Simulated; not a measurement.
## ScPd3: what symmetry allows forces and stress to be

```
Sc Pd
1.0
     4.03552   -0.01139    0.23814
    -0.01139    3.98142    0.01139
     0.23814    0.01139    4.03552
Sc Pd
1 3
Cartesian
  -0.0193 0.0301 0.0193
  0.1050 1.9975 2.0077
  2.1487 -0.0323 2.1250
  2.0279 1.9861 0.1331
```

The calculation used an electronic-structure code, DFT PBEsol, scalar-relativistic, plane waves, PAW.

Plane waves to 420 eV, a k mesh through Γ of 10×10×10 on the computed 4-atom cell and Gaussian smearing (0.10 eV); no spin polarisation.

This distorted cell has space group Cm, with 2 operations.

Question: Without a calculation: in which directions can each atom feel a force?

Answer: A force must be left unchanged by every operation that keeps its atom in place, so it lies in the space that those operations leave fixed. Atoms that the group maps onto each other feel forces of one size.
```json
{"atom": "Sc1", "site symmetry": "m", "operations at the site": "2", "equivalent to atom": "1", "allowed force (Cartesian)": "in the plane normal to (0.71, 0.00, 0.71)"}
{"atom": "Pd2", "site symmetry": "1", "operations at the site": "1", "equivalent to atom": "2", "allowed force (Cartesian)": "any direction"}
{"atom": "Pd3", "site symmetry": "m", "operations at the site": "2", "equivalent to atom": "3", "allowed force (Cartesian)": "in the plane normal to (0.71, 0.00, 0.71)"}
{"atom": "Pd4", "site symmetry": "1", "operations at the site": "1", "equivalent to atom": "2", "allowed force (Cartesian)": "any direction"}
```

That leaves 7 independent force components of 12, tied by 2 conditions that the forces sum to zero, so 5 remain. A relaxation in this cell that keeps the symmetry moves the atoms in these directions alone.

Question: And the stress tensor?

Answer: It must be invariant under the point group, which leaves 4 independent components: xx = zz. Further linear relations between components hold in this frame.

Question: Do the computed values obey this?

Answer: Yes. Forces (eV/Å):
```
Sc1  0.183 -0.099 -0.183
Pd2  0.072 -0.050  0.074
Pd3 -0.181  0.200  0.181
Pd4 -0.074 -0.050 -0.072
```

Stress (GPa, compression positive, xx yy zz yz xz xy): -5.18 -7.44 -5.18 -0.31 -9.00 0.31. The program imposes the same operations on density, forces and stress, so this confirms the analysis and is no independent test of the calculation.

The PBEsol single point behind this (4 atoms in its input) needed 63 s on one thread (processor not recorded). Command: `dft run input.yaml --threads 1 --pin off --max-ram 1331MiB --backend cpu --events-out ev --progress --plain --runs-dir out`. The program was a development build.
